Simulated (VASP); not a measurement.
Runs of VASP 6.6.1 on Li2Se. Symmetry: Fm-3m, No. 225, cubic system. Conventional cell: a = 6.005 Å, b = 6.005 Å, c = 6.005 Å, α = 90.00°, β = 90.00°, γ = 90.00°. Se (site symmetry m-3m) is surrounded by 8 Li at 2.60 Å. Li (site symmetry -43m) is surrounded by 4 Se at 2.60 Å. 

```csv
task,level,cell,k mesh,cutoff (eV),smearing,grid for exact exchange (PRECFOCK),exchange at q = 0,mesh quality,gap on the mesh (eV),pressure (GPa),relaxed volume (Å³/atom)
relaxation of cell and atoms,optB88-vdW,relaxed,8 × 8 × 8,600,fermi-dirac 0.05 eV,-,-,not flagged,(b),0.0,17.91
band structure,PBEsol0,as given,4 × 4 × 4,520,fermi-dirac 0.05 eV,Normal,truncated,coarse,4.41,-,-
relaxation of cell and atoms,rev-vdW-DF2,relaxed,8 × 8 × 8,600,fermi-dirac 0.05 eV,-,-,not flagged,2.94,0.0,17.81
relaxation of cell and atoms,vdW-DF,relaxed,8 × 8 × 8,600,fermi-dirac 0.05 eV,-,-,not flagged,(a),0.0,18.64
single point,PBE,as given,8 × 8 × 8,520,gaussian 0.015 eV,-,-,not flagged,2.97,-,-
```

Alike in all rows: potentials or basis VASP PAW PBE potentials, release 64 (Se, Li_sv); no spin polarisation.

Task: Estimate the missing entries.

Result: (a) 3.26; (b) 3.04.

Caveats: some runs use coarse meshes; the cutoff is under 1.25 times the usual one of these potentials, so pressure, stress and relaxed cells hold a basis-set (Pulay) error; the PAW data sets were made with another functional, which shifts forces and pressure a little (some runs).

A k mesh can miss the band edges, and the runs leave out spin-orbit coupling on Se.

Wall times with 3 atoms in the input: PBE single point, 32 s; vdW-DF cell relaxation, 94 s; rev-vdW-DF2 cell relaxation, 1.8 min; optB88-vdW cell relaxation, 2.1 min; PBEsol0 band structure, 34 min. They ran on one MPI rank of AMD EPYC 9R45 (Zen 5) or Intel Xeon Platinum 8559C (Emerald Rapids). Launch command: `mpirun -np 1 vasp_std > vasp.out`. Each time covers all that its run computed. The hosts were shared, so the times are rough.
